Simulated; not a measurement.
**W3N4: energy along a strain**

W3N4, Pm-3m, a = 4.216 Å. The structure is a COD entry; whether it is the stable form wasn't checked. The program: PBE, PAW, 420 eV, Γ-centred 10×10×10 mesh on 7 atoms, Gaussian smearing 0.15 eV; no spin polarisation. Cell vectors (Å): 4.216 0.000 0.000; 0.000 4.216 0.000; 0.000 0.000 4.216. The cell is strained by x per cent times the pattern (0 0 1 0 0 0) in the order xx yy zz yz xz xy (engineering shears), with fractional coordinates held. y is the free energy over the start, V0 = 10.706 Å³/atom.

| x (%) | y (meV/atom) |
| --- | --- |
| -2.00 | ? |
| -1.50 | 5.56 |
| -1.00 | 2.37 |
| -0.50 | 0.55 |
| 0.00 | 0.00 |
| 0.50 | 0.64 |
| 1.00 | 2.37 |
| 1.50 | 5.12 |
| 1.75 | 6.87 |
| 2.00 | 8.84 |

Fit y = c1 x + c2 x² + c3 x³ to the other rows, get the stiffness along the pattern, and predict the missing energy.

Least squares on the rows shown. y = 0.1057 x + 2.375 x² − 0.1096 x³. The clamped-ion stiffness p·C·p = 2 × 23.75 eV × 160.2 / 10.706 Å³ = 711 GPa, which is C33 in these axes (C11 of the cubic crystal); c1 is there for the stress left in the start, which by itself gives a slope of 0.12 meV/atom per %. At x = -2.00 the fit asked for gives 10.17 meV/atom. The run gave 10.24 meV/atom, so the fit is 0.07 meV/atom too low, a small miss on the scale of the series.

Spin–orbit coupling is left out, which can shift energies with elements as heavy as these.

The strain energy is almost parabolic, and the stiffness of 711 GPa marks a lattice that strongly resists uniaxial strain along a cube axis. The likely origin is directional W 5d-N 2p bonding, reinforced by short-range repulsion. The small positive linear term makes extension slightly costlier at 0.50 %, but from 1.50 % onward compression costs more. This is the usual anharmonic asymmetry: repulsion between overlapping shells steepens as atoms approach, while bonds soften as they stretch.

Holding the fractional coordinates probably costs little here. With one formula unit in an ordered Pm-3m cell, every atom must sit on an inversion centre, and a homogeneous strain preserves those centres. No internal forces then arise by symmetry, so the clamped-ion value should equal the relaxed one unless the lattice has a symmetry-breaking instability. The positive curvature shows resistance to this one distortion only; mechanical stability also depends on the shear response, and neither that nor hardness follows from a large C11.

Timing: 10 of the runs behind this (PBE single point; inputs of 7 atoms) took 4.3 to 8.1 s of wall time each (median 4.7 s), on 2 threads of Intel Xeon 6975P-C (Granite Rapids) or Intel Xeon at 2.5 GHz (Skylake/Cascade Lake). Launch command: `dft run input.yaml --threads 2 --pin off --max-ram 5120MiB --backend cpu --events-out ev --progress --plain --runs-dir out`. The hosts were shared with other jobs. The program was a development build.
